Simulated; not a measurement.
## ZnAg: convergence with cutoff

The system is ZnAg.

```xyz
2
Lattice="3.1560 0.0000 0.0000 0.0000 3.1560 0.0000 0.0000 0.0000 3.1560" Properties=species:S:1:pos:R:3 pbc="T T T"
Ag    0.0000    0.0000    0.0000
Zn    1.5780    1.5780    1.5780
```

* Program: an electronic-structure code
* Task: convergence study
* Functional: PBEsol
* Potentials or basis: all-electron LAPW, scalar-relativistic
* Cutoff: 80 eV
* Density cutoff: 320 eV
* Basis error allowed: 0.001 eV/atom
* k mesh: 8 × 8 × 8
* Occupations: fermi-dirac, width 0.05 eV
* Spin: no spin polarisation

These are the settings of the first run; the series varies cutoff, with any setting tied to it.

Hardware: 1 thread of Intel(R) Xeon(R) Processor @ 2.50GHz (Skylake/Cascade Lake), with other jobs on the host.

**Question.** The values tried are 80 eV, 110 eV, 140 eV, 180 eV, 230 eV, 290 eV, 360 eV, 450 eV, 560 eV, loosest first. From which on does the pressure stay within 0.1 GPa of the tightest run that finished?

**Answer.** From 180 eV on.

| cutoff | energy less the tightest run, at zero smearing (meV/atom) | pressure (GPa) | SCF cycles | CPU time (s) | peak memory (GiB) |
| --- | --- | --- | --- | --- | --- |
| 80 eV | 489.49 | 3.21 | 9 | 14 | 0.28 |
| 110 eV | 108.62 | -2.16 | 9 | 16 | 0.29 |
| 140 eV | 26.19 | -3.28 | 9 | 17 | 0.3 |
| 180 eV | 4.60 | -3.56 | 9 | 17 | 0.31 |
| 230 eV | 0.61 | -3.60 | 9 | 17 | 0.32 |
| 290 eV | 0.03 | -3.61 | 9 | 20 | 0.34 |
| 360 eV | -0.01 | -3.61 | 9 | 24 | 0.38 |
| 450 eV | 0.00 | -3.61 | 9 | 35 | 0.46 |
| 560 eV | 0.00 | -3.61 | 9 | 50 | 0.57 |

Against the tightest run, the energy stays within 1 meV/atom from 230 eV on. The tightest run that finished is the yardstick and may itself not be fully converged.
